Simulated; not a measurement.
**CdS (F-43m): a single-point run**

The task is a single-point run on CdS (F-43m). The structure is shown as the input types it.

The COD entry's cell or inner coordinates are ideal or old and differ from later refinements, so a difference from it is no clean test against experiment.

Program: an electronic-structure code. Level of theory: Kohn-Sham DFT, with the functional, basis and potentials that each input names. These are calculated values, not measurements.

**1. The structure to begin with**

It takes space group F-43m (No. 216, cubic). Conventional cell: a = 5.820 Å, b = 5.820 Å, c = 5.820 Å, α = 90.00°, β = 90.00°, γ = 90.00°. Cd (site symmetry -43m) is surrounded by 4 S at 2.52 Å. S (site symmetry -43m) is surrounded by 4 Cd at 2.52 Å.

Structure file:

```
CELL_PARAMETERS angstrom
0.00000 2.91000 2.91000
2.91000 0.00000 2.91000
2.91000 2.91000 0.00000
ATOMIC_POSITIONS crystal
Cd 0.00000 0.00000 0.00000
S 0.75000 0.75000 0.75000
```

**2. The run**

Contents of input.yaml:

```yaml
crystal:
  lattice:
    - [0.0, 2.9099991734, 2.9099991734]
    - [2.9099991734, 0.0, 2.9099991734]
    - [2.9099991734, 2.9099991734, 0.0]
  atoms:
    - { symbol: Cd, position: [0.0, 0.0, 0.0] }
    - { symbol: S, position: [0.75, 0.75, 0.75] }
basis:
  ecutwfc: 420
  ecutrho_ratio: 4
kpoints:
  mp_grid: { grid: [8, 8, 8] }
hamiltonian:
  xc: scan0x
scf:
  occupations: { method: gaussian, width: 0.05 }
  max_iter: 100
output:
  forces: true
  stress: true
```

On the command line:

```sh
dft run input.yaml --threads 4 --pin off --max-ram 8192MiB --backend cpu --events-out ev --progress --plain --runs-dir out
```

Log:

```text
Error: YAML parse error: error: line 15 column 7: hamiltonian.xc: unknown variant `scan0x`, expected one of `lda`, `lda-pw`, `pw92`, `pbe`, `pbesol`, `rpbe`, `revpbe`, `blyp`, `pbe0`, `revpbe0`, `b3lyp`, `b3lyp5`, `hse06`, `wpbeh`, `hiss`, `lc_wpbe`, `cam_b3lyp`, `hf`, `r2scan`, `r2scanh`, `r2scan0`, `r2scan50`
  --> <input>:15:7
   |
13 |   mp_grid: { grid: [8, 8, 8] }
14 | hamiltonian:
15 |   xc: scan0x
   |       ^ hamiltonian.xc: unknown variant `scan0x`, expected one of `lda`, `lda-pw`, `pw92`, `pbe`, `pbesol`, `rpbe`, `revpbe`, `blyp`, `pbe0`, `revpbe0`, `b3lyp`, `b3lyp5`, `hse06`, `wpbeh`, `hiss`, `lc_wpbe`, `cam_b3lyp`, `hf`, `r2scan`, `r2scanh`, `r2scan0`, `r2scan50`
16 | scf:
17 |   occupations: { method: gaussian, width: 0.05 }
   |
```

Wall time 0.02 s (4 threads of Arm Neoverse V1, shared host); peak memory 0.022 GiB.

**3. Diagnosis**

The run ended at the input check. The line that matters: «line 15 column 7: hamiltonian.xc: unknown variant `scan0x`, expected one of `lda`, `lda-pw`, `pw92`, `pbe`, `pbesol`, `rpbe`, `revpbe`, `blyp`, ...»

The suspect setting: hamiltonian.xc is scan0x. No functional of that name is defined in this program.

What to do: set hamiltonian.xc to pbe. Any name on the list would pass the check; a listed functional of a like name need not be the same functional.

**4. Again, with the input mended**

Besides the cure, the input differs in scf.max_iter, output requests.

input.yaml: that of step 2 with these lines changed.

```diff
@@ -14,6 +14,5 @@
 hamiltonian:
-  xc: scan0x
+  xc: pbe
 scf:
   occupations: { method: gaussian, width: 0.05 }
-  max_iter: 100
 output:
@@ -21 +20,2 @@
   stress: true
+  eigenvalues: true
```

On the command line:

```sh
dft run input.yaml --threads 4 --pin off --max-ram 8192MiB --backend cpu --events-out ev --progress --plain --runs-dir out
```

Excerpt of the output:

```text
[...]
Basis set: ecut = 420 eV, 941 PW (Γ), exchange–correlation on 60×60×60 points (8 copies of the dense FFT grid, shifted against one another)
[...]
k-points: 29 of 512 (time reversal used)
[...]
SCF iter   1: F=—  HF=-9157.800767 eV  |F-HF|=—  |Δ(HF+E_count)|=         —  Δρ=5.95e-4  dr2=2.08e-4  ethr=1.77e-3  ⟨swp⟩=5.3  Hψ=2395  notcnv=0
preconditioner: auto → none  [insulator: Δε(μ)=1.155 eV  Ē_g=12.404 eV  σ=0.050 eV  W_gap=1.00  n_scr=14 (ndim 8)  ℏωp=22.4 eV  f_vac=0.127  D(μ)=0.00/eV (n_scr^D=0)  ε∞_Penn≈4.3]
SCF iter   2: F=—  HF=-9157.801406 eV  |F-HF|=—  |Δ(HF+E_count)|=   6.39e-4  Δρ=3.32e-4  dr2=3.21e-5  ethr=8.02e-7  ⟨swp⟩=2.6  Hψ=1132  notcnv=0
[...]
SCF iter   5: F=-9157.801466 eV  HF=-9157.801466 eV  |F-HF|=4.35e-8  |Δ(HF+E_count)|=   1.80e-6  Δρ=7.11e-6  dr2=3.62e-8  ethr=9.07e-10  ⟨swp⟩=2.0  Hψ=754  notcnv=0
SCF iter   6: F=-9157.801466 eV  HF=-9157.801466 eV  |F-HF|=2.63e-9  |Δ(HF+E_count)|=   5.84e-8  Δρ=3.03e-6  dr2=3.08e-9  ethr=1.39e-10  ⟨swp⟩=2.0  Hψ=1740  notcnv=0
[...]
SCF converged after 6 iterations
Free energy (F): -9157.801466 eV
[...]
E sigma→0 (E₀):  -9157.801466 eV
Fermi energy:    7.586236 eV
[...]
  P = ⅓ Tr σ = 3.2974 GPa (32.974 kbar)
[...]
```

It took 0.75 s on 4 threads of Arm Neoverse V1, shared host; peak memory 0.32 GiB.

**5. What came out**

```
                           quantity                         value
                          first try                       refused
                              cause  unknown functional or method
                         second try       converged, 6 SCF cycles
energy (zero set by the potentials)                 -9157.8015 eV
                           pressure                      3.30 GPa
                    gap on the mesh                       1.16 eV
                      largest force                    0.000 eV/Å
```

**Reading.** With the input mended the run converges in 6 SCF cycles.

These are semilocal Kohn-Sham gaps, which aren't the measured quantity. Such gaps usually fall short of the measured ones.
